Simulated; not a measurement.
**Ga2O3: Si on a Ga site**

All numbers are calculated (PBE, collinear spin where a state has unpaired electrons to hold, no spin-orbit coupling; PAW set soft_2, 420 eV, k-mesh 2×2×2 shifted by half a step), not measured.

The relaxed host crystal (Kohn–Sham gap 2.01 eV over the whole zone):

```
Ga O
1.0
     6.22706   -1.54163    0.00623
     6.22706    1.54163    0.00623
    -1.39797    0.00000    5.70892
Ga O
4 6
Direct
  0.34150 0.34150 0.68582
  0.65850 0.65850 0.31418
  0.91007 0.91007 0.20527
  0.08993 0.08993 0.79473
  0.50397 0.50397 0.74331
  0.49603 0.49603 0.25669
  0.82630 0.82630 0.43566
  0.17370 0.17370 0.56434
  0.16351 0.16351 0.10920
  0.83649 0.83649 0.89080
```

Supercell of 40 atoms, rows of the matrix [[0,-1,-1],[-2,1,0],[-2,2,-1]] times the cell vectors; Si on a Ga site at (0.341, 0.341, 0.686) in fractions of the cell above. Atoms are relaxed at the host's cell; charged cells sit in a uniform background.

**Question.** How does the lattice relax around the defect, and where do the electrons go?

**Answer.** Distances from the Si atom (Å), by shell of the perfect crystal:

```csv
shell,perfect crystal,charge +1,charge 0
3 O,1.97,1.81 (1.80 to 1.83),1.81 (1.80 to 1.82)
1 O,2.04,1.88,1.88
2 O,2.11,1.92,1.91
2 Ga,3.08,3.08,3.08
```

```csv
charge,moment of the cell (μB),moment on Si (μB),gap of the cell on the mesh (eV),carriers
+1,0.00,0.00,2.84,none in the bands
0,0.00,0.00,0.00,in a band of the host or near its edge
```

On this mesh the host's own supercell has a gap of 2.96 eV.

At charge 0 a carrier lies in a band of the host or at its edge (levels aligned by the semicore states), so it isn't shown to be bound to the defect (semilocal functionals spread carriers too far and can miss a bound one), and no level is taken from that state.

**Question.** Which charge does the defect take as the Fermi level crosses the gap?

**Answer.** No transition between neighbouring charges can be given. At the conduction band bottom the charges +1 and 0 tie once band filling is counted. Lowest charge for a Fermi level at the valence band top: +1, at mid gap: +1 (among the charges +1, 0). With the Fermi level at the valence band top the state +1 costs -3.33 eV, and -2.33 eV with the Fermi level at mid gap, which lies 1.00 eV above the valence band top; atoms are taken from and to the elements' standard states, where compounds of them would form first, so a negative cost isn't reached.

No formation energy is given for the neutral state, since the neutral cell holds a carrier in a band.

Relaxed cell at charge +1:

```
Ga2O3 Si_Ga charge 1
1.0
    -4.8291   -1.5416   -5.7152
    -6.2271    4.6249   -0.0062
     1.3980    6.1665   -5.7089
Si Ga O
1 15 24
Direct
  0.6547 0.6621 0.6671
  0.9001 0.4158 0.4128
  0.1497 0.1682 0.1618
  0.4012 0.9172 0.9116
  0.5980 0.0828 0.0880
  0.8515 0.8349 0.8360
  0.0989 0.5845 0.5858
  0.3493 0.3361 0.3364
  0.4647 0.7173 0.3332
  0.7141 0.4636 0.0782
  0.9619 0.2163 0.8306
  0.2203 0.9630 0.5780
  0.7819 0.0340 0.4201
  0.0353 0.7860 0.1695
  0.2901 0.5388 0.9171
  0.5384 0.2892 0.6692
  0.5147 0.5009 0.7524
  0.7530 0.2400 0.5066
  0.9984 0.9926 0.2570
  0.2524 0.7436 0.0063
  0.7491 0.2542 0.9959
  0.0040 0.0093 0.7412
  0.2447 0.7607 0.4914
  0.5028 0.5107 0.2454
  0.4146 0.9339 0.1510
  0.6672 0.6746 0.8853
  0.8915 0.4497 0.6607
  0.1632 0.1870 0.4036
  0.8194 0.8080 0.5993
  0.0832 0.5657 0.3511
  0.3379 0.3178 0.0946
  0.5885 0.0636 0.8448
  0.0776 0.6052 0.8133
  0.3227 0.3509 0.5710
  0.5692 0.1006 0.3191
  0.8216 0.8455 0.0684
  0.1777 0.1504 0.9290
  0.4441 0.8729 0.6795
  0.6673 0.6496 0.4563
  0.9252 0.4030 0.1815
```

Caveats: at charge 0: bands were filled unevenly over the k points at some point of the run, net starting moment lost, the odd electron ends without a moment, so a state with one unpaired electron may lie lower; semilocal functionals make gaps too small, which shifts levels too; small supercell, so energies and levels can be off by tenths of an eV; only one start was made, so other minima are possible.

Cost: 6 of the runs behind this took 5.2 s to 3.8 min of wall time each (median 27 s), on 8 threads of Intel Xeon Platinum 8259CL (Skylake/Cascade Lake). Among them: PBE single point (40 atoms), 5.2 s; PBE cell relaxation (10 atoms), 32 s; PBE relaxation (2 runs, 40 atoms), 23 to 96 s each; PBE phonon run, 3.8 min. Launch command: `dft run input.yaml --threads 8 --pin off --max-ram 16384MiB --backend cpu --events-out ev --progress --plain --runs-dir out`. The times give a sense of scale, and aren't a controlled comparison. The machines were shared, so the times are rough. The program was a development build.
